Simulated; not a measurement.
CuF2: density of states with PBEsol+U

Crystal: CuF2.

```
Cu F
1.0
     3.74701    0.00000    0.00000
     0.00000    3.74701    0.00000
     0.00000    0.00000    3.60731
Cu F
1 2
Direct
  0.00000 0.00000 0.00000
  0.00000 0.50000 0.00000
  0.50000 0.00000 0.00000
```

The cell comes from a database or a generator and needn't be the stable form of this composition.

- Program: an electronic-structure code
- Task: density of states
- Functional: PBEsol
- Potentials or basis: all-electron LAPW, scalar-relativistic
- Cutoff: 456 eV (chosen from the basis error)
- Basis error allowed: 0.002 eV/atom
- k mesh: 7 × 7 × 7
- Occupations: fermi-dirac, width 0.05 eV
- Spin: no spin polarisation
- Hubbard terms: Cu d U = 6 eV

```
Pressure               : -1.9 GPa
Band gap on the k mesh : none (metal or under the smearing width)
```

Stress tensor (GPa, compression positive):
```
-2.94  0.00  0.00
 0.00 -2.94  0.00
 0.00  0.00  0.14
```

Levels at points of the mesh, in eV from the Fermi level:
| k point | band 15 | band 16 | band 17 | band 18 | band 19 | band 20 | band 21 | band 22 | band 23 |
| --- | --- | --- | --- | --- | --- | --- | --- | --- | --- |
| (0.00, 0.00, 0.00) | -2.74 | -1.90 | -1.82 | -1.82 | -1.70 | 3.74 | 11.46 | 13.70 | 14.72 |

States per cell in windows of 0.5 eV (zero at the Fermi level; states under -8 eV left out):
```tsv
from (eV)	total
-8.0	0.00
-7.5	0.00
-7.0	0.18
-6.5	0.92
-6.0	0.88
-5.5	1.19
-5.0	2.42
-4.5	2.81
-4.0	1.61
-3.5	0.76
-3.0	1.50
-2.5	1.84
-2.0	2.53
-1.5	3.49
-1.0	0.27
-0.5	0.54
0.0	0.42
0.5	0.29
1.0	0.25
1.5	0.11
2.0	0.00
2.5	0.00
3.0	0.00
3.5	0.00
4.0	0.05
4.5	0.10
5.0	0.15
5.5	0.22
```

It took 13 s on 2 threads of Arm Neoverse V2, on a shared host, peak memory 0.49 GiB.

Caveat: U is the effective U less J, on atomic orbitals that reach past the spheres; an odd number of electrons without spin polarisation forces a metal; a magnetic or distorted state may lie lower; the run has no spin polarisation; U without spin polarisation on a metal has little footing.
